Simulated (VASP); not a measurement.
# Bi (Im-3m) in VASP: a series of runs, part 2 of 2

VASP 6.6.1.

## 4. Single point, PBE

This run uses another cell than the first one, of 22.32 Å³/atom, 0.887 times its volume.

File INCAR:

```
  ALGO = Normal
  EDIFF = 1E-7
  ENCUT = 520
  GGA = PE
  ISIF = 2
  ISMEAR = -1
  LASPH = True
  LCHARG = False
  LREAL = False
  LWAVE = False
  NBANDS = 14
  NELM = 60
  PREC = Accurate
  SIGMA = 0.1
```

File KPOINTS:

```
k-points
0
Gamma
  16 16 16
```

File POSCAR:

```
Bi
1.0
   -1.7737226643      1.7737226643      1.7737226643
    1.7737226643     -1.7737226643      1.7737226643
    1.7737226643      1.7737226643     -1.7737226643
Bi
1
Direct
    0.0000000000      0.0000000000      0.0000000000
```

Run with:

```bash
cat potpaw_PBE.64/Bi_d/POTCAR > POTCAR
mpirun -np 1 vasp_std > vasp.out
```

It took 21 s on 1 thread of AMD EPYC 9R45 (Zen 5), shared host; peak memory 0.13 GiB.

The run converged. Its results:

```yaml
Free_energy: -2.9134 eV
Pressure: 40.7 GPa
Band_gap_on_the_k_mesh: none (metal or under the smearing width)
```

Levels at points of the mesh, in eV from the Fermi level:
```
           k point  band 4  band 5  band 6  band 7  band 8  band 9  band 10  band 11  band 12  band 13
(0.00, 0.00, 0.00)  -23.16  -23.16  -16.40    8.03    8.03    8.03    10.30    10.30    10.30    14.25
(0.50, 0.00, 0.00)  -23.17  -22.93  -11.03   -7.34    2.28    4.18     7.51     8.65    14.65    14.82
(0.50, 0.50, 0.50)  -22.99  -22.99   -7.00   -2.68   -2.68   -2.68     3.28     3.28    16.14    20.86
```

Caveat: the pressure on the cell as given is tens of GPa; spin-orbit coupling is left out, which moves the levels of the heavy elements.

## 5. Relaxation of cell and atoms, PBE, target pressure 40.8 GPa, at which the enthalpy is minimised

This run uses another cell than the first one, of 22.32 Å³/atom, 0.887 times its volume.

File INCAR:

```
SYSTEM = Bi
PREC = Accurate
ENCUT = 600
EDIFF = 1E-6
ISMEAR = -1
SIGMA = 0.1
LREAL = .FALSE.
LASPH = .TRUE.
NELM = 60
ALGO = Normal
ISIF = 3
LWAVE = .FALSE.
LCHARG = .FALSE.
GGA = PE
IBRION = 2
NSW = 80
EDIFFG = -0.002
PSTRESS = 408.0
```

File KPOINTS:

```
regular mesh
0
G
  16 16 16
  0 0 0
```

File POSCAR:

```
Bi
1.0
   -1.7736140131      1.7736140131      1.7736140131
    1.7736140131     -1.7736140131      1.7736140131
    1.7736140131      1.7736140131     -1.7736140131
Bi
1
Direct
    0.0000000000      0.0000000000      0.0000000000
```

Run with:

```bash
cat potpaw_PBE.64/Bi_d/POTCAR > POTCAR
mpirun -np 1 vasp_std > vasp.out
```

It took 33 s on 1 thread of AMD EPYC 9R45 (Zen 5), shared host; peak memory 0.15 GiB.

The run converged. Its results:

```yaml
Free_energy: -2.9163 eV
Relaxed_volume: 22.33 Å³/atom
Relaxed_cell: a = 3.073 Å, b = 3.073 Å, c = 3.073 Å, α = 109.47°, β = 109.47°, γ = 109.47°
Space_group_after_relaxing_to_0.05_Å: Im-3m (No. 229)
Energy_change_on_relaxing_the_enthalpy_is_what_falls: -3.8 meV/atom
Ionic_steps: 2
Pressure_after_relaxing: 40.8 GPa
Band_gap_on_the_k_mesh: none (metal or under the smearing width)
```

Step by step:
| step | energy change (eV) | largest force (eV/Å) | pressure (GPa) | volume (Å³) |
| --- | --- | --- | --- | --- |
| 1 | 0.0000 | 0.0000 | 40.83 | 22.32 |
| 2 | -0.0038 | 0.0000 | 40.81 | 22.33 |

Final structure:
```
CELL_PARAMETERS angstrom
-1.77401 1.77401 1.77401
1.77401 -1.77401 1.77401
1.77401 1.77401 -1.77401
ATOMIC_POSITIONS crystal
Bi 0.00000 0.00000 0.00000
```

Levels at points of the mesh, in eV from the Fermi level:
```tsv
k point	band 4	band 5	band 6	band 7	band 8	band 9	band 10	band 11
(0.00, 0.00, 0.00)	-23.16	-23.16	-16.40	8.02	8.02	8.02	10.30	10.30
(0.50, 0.00, 0.00)	-23.17	-22.93	-11.03	-7.34	2.28	4.18	7.51	8.65
(0.50, 0.50, 0.50)	-22.99	-22.99	-7.00	-2.68	-2.68	-2.68	3.28	3.28
```

Caveat: the cell is relaxed towards a set pressure, so the enthalpy falls and the energy may rise; spin-orbit coupling is left out, which moves the levels of the heavy elements.

## 6. Single point, PBE

This run uses another cell than the first one, of 22.32 Å³/atom, 0.887 times its volume.

File INCAR:

```
SYSTEM = Bi
ALGO = Fast ; EDIFF = 1E-7
ENCUT = 520 ; GGA = PE
ISIF = 2 ; ISMEAR = -1
LASPH = .TRUE. ; LCHARG = .FALSE.
LREAL = .FALSE. ; LWAVE = .FALSE.
NBANDS = 14 ; NELM = 100
PREC = Accurate ; SIGMA = 0.1
```

File KPOINTS:

```
k-points
0
G
  16 16 16
  0 0 0
```

File POSCAR:

```
Bi
1.0
   -1.7737226643      1.7737226643      1.7737226643
    1.7737226643     -1.7737226643      1.7737226643
    1.7737226643      1.7737226643     -1.7737226643
Bi
1
Direct
    0.0000000000      0.0000000000      0.0000000000
```

Potentials or basis: VASP PAW PBE potentials, release 64 (Bi_d).

Run with:

```bash
cat potpaw_PBE.64/Bi_d/POTCAR > POTCAR
mpirun -np 1 vasp_std > vasp.out
```

OUTCAR:

```text
SYSTEM = Bi
   EDIFF = 1E-7
   ENCUT = 520
   GGA = PE
   ISIF = 2
   ISMEAR = -1
   LASPH = .TRUE.
   LREAL = .FALSE.
   NELM = 100
   PREC = Accurate

 ion  position               nearest neighbor table
   1  0.000  0.000  0.000-

  LATTYP: Found a body centered cubic cell.
 ALAT       =     3.5474453286

  Lattice vectors:

 A1 = (  -1.7737226643,   1.7737226643,   1.7737226643)
 A2 = (   1.7737226643,  -1.7737226643,   1.7737226643)
[... 588 lines left out ...]
     14      29.1622      0.00000

 [... further k-points ...]

------------------------ aborting loop because EDIFF is reached ----------------------------------------

  FORCE on cell =-STRESS in cart. coord.  units (eV):
  Direction    XX          YY          ZZ          XY          YZ          ZX
  --------------------------------------------------------------------------------------
  -------------------------------------------------------------------------------------
  Total        5.6769929      5.6769929      5.6769929      0.0000000     -0.0000000      0.0000000
  in kB      407.4851618    407.4851618    407.4851618      0.0000000     -0.0000000      0.0000000
  external PRESSURE =     407.4851618 kB  Pullay stress =       0.0000000 kB

 VOLUME and BASIS-vectors are now :
 -----------------------------------------------------------------------------
  energy-cutoff  :      520.00
  volume of cell :       22.32
      direct lattice vectors                 reciprocal lattice vectors
    -1.773722664  1.773722664  1.773722664     0.000000000  0.281892998  0.281892998
     1.773722664 -1.773722664  1.773722664     0.281892998  0.000000000  0.281892998
     1.773722664  1.773722664 -1.773722664     0.281892998  0.281892998  0.000000000

 POSITION                                       TOTAL-FORCE (eV/Angst)
 -----------------------------------------------------------------------------------
      0.00000      0.00000      0.00000         0.000000     -0.000000      0.000000
 -----------------------------------------------------------------------------------
    total drift:                               -0.000000      0.000000      0.000000

  FREE ENERGIE OF THE ION-ELECTRON SYSTEM (eV)
  ---------------------------------------------------
  free  energy   TOTEN  =        -2.9133956264 eV

  energy  without entropy=       -2.8957906609  energy(sigma->0) =       -2.90459314
```

OSZICAR:

```text
N       E                     dE             d eps       ncg     rms          rms(c)
DAV:   1     0.113685428386E+03    0.11369E+03   -0.76369E+03  4162   0.137E+03
DAV:   2     0.311442914664E+01   -0.11057E+03   -0.10675E+03  4414   0.352E+02
DAV:   3    -0.280517794140E+01   -0.59196E+01   -0.58936E+01  5206   0.773E+01
DAV:   4    -0.292582927808E+01   -0.12065E+00   -0.12061E+00  5030   0.113E+01
DAV:   5    -0.293070493926E+01   -0.48757E-02   -0.48755E-02  5736   0.211E+00    0.748E-01
RMM:   6    -0.291908721501E+01    0.11618E-01   -0.46496E-03  5152   0.850E-01    0.415E-01
RMM:   7    -0.291338535354E+01    0.57019E-02   -0.57100E-03  5141   0.814E-01    0.645E-02
RMM:   8    -0.291338717459E+01   -0.18211E-05   -0.15685E-03  6103   0.376E-01    0.176E-02
RMM:   9    -0.291340439225E+01   -0.17218E-04   -0.31503E-04  6772   0.145E-01    0.173E-02
RMM:  10    -0.291339532555E+01    0.90667E-05   -0.32321E-05  5981   0.752E-02    0.104E-02
RMM:  11    -0.291339574454E+01   -0.41899E-06   -0.19250E-05  5991   0.494E-02    0.314E-03
RMM:  12    -0.291339596142E+01   -0.21688E-06   -0.80541E-06  6637   0.244E-02    0.163E-03
RMM:  13    -0.291339554913E+01    0.41229E-06   -0.80721E-07  4379   0.850E-03    0.357E-04
RMM:  14    -0.291339569719E+01   -0.14806E-06   -0.14940E-07  3086   0.371E-03    0.269E-04
RMM:  15    -0.291339562642E+01    0.70766E-07   -0.46259E-08  2885   0.245E-03
   1 F= -.29133956E+01 E0= -.29045931E+01  d E =-.176050E-01
```

Wall time 27 s (1 thread of AMD EPYC 9R45 (Zen 5), shared host); peak memory 0.13 GiB.

Results:

```
Free energy            : -2.9134 eV
Pressure               : 40.7 GPa
Band gap on the k mesh : none (metal or under the smearing width)
```

Caveat: the pressure on the cell as given is tens of GPa; spin-orbit coupling is left out, which moves the levels of the heavy elements.

## 7. The runs side by side

| task | cell | cutoff (eV) | target pressure | gap on the mesh (eV) | pressure (GPa) |
| --- | --- | --- | --- | --- | --- |
| single point | Im-3m, 25.17 Å³/atom | 520 | - | none | 20.1 |
| relaxation of cell and atoms | relaxed to 20.2 GPa | 600 | 20.2 GPa | none | 20.2 |
| single point | Im-3m, 22.32 Å³/atom | 520 | - | none | 40.7 |
| relaxation of cell and atoms | relaxed to 40.8 GPa | 600 | 40.8 GPa | none | 40.8 |

Alike in all rows: level PBE; potentials or basis VASP PAW PBE potentials, release 64 (Bi_d); no spin polarisation; k mesh 16 × 16 × 16; smearing fermi-dirac 0.1 eV.

Caveats: spin-orbit coupling is left out, which moves the levels of the heavy elements; the cell is relaxed towards a set pressure, so the enthalpy falls and the energy may rise (some runs); so large a pressure means that the cell lies far from this level's equilibrium, or that cutoff or potentials fall short (some runs); the pressure on the cell as given is tens of GPa (some runs).

Total energies depend on the potentials used, so only differences within one code and one set of settings carry meaning.
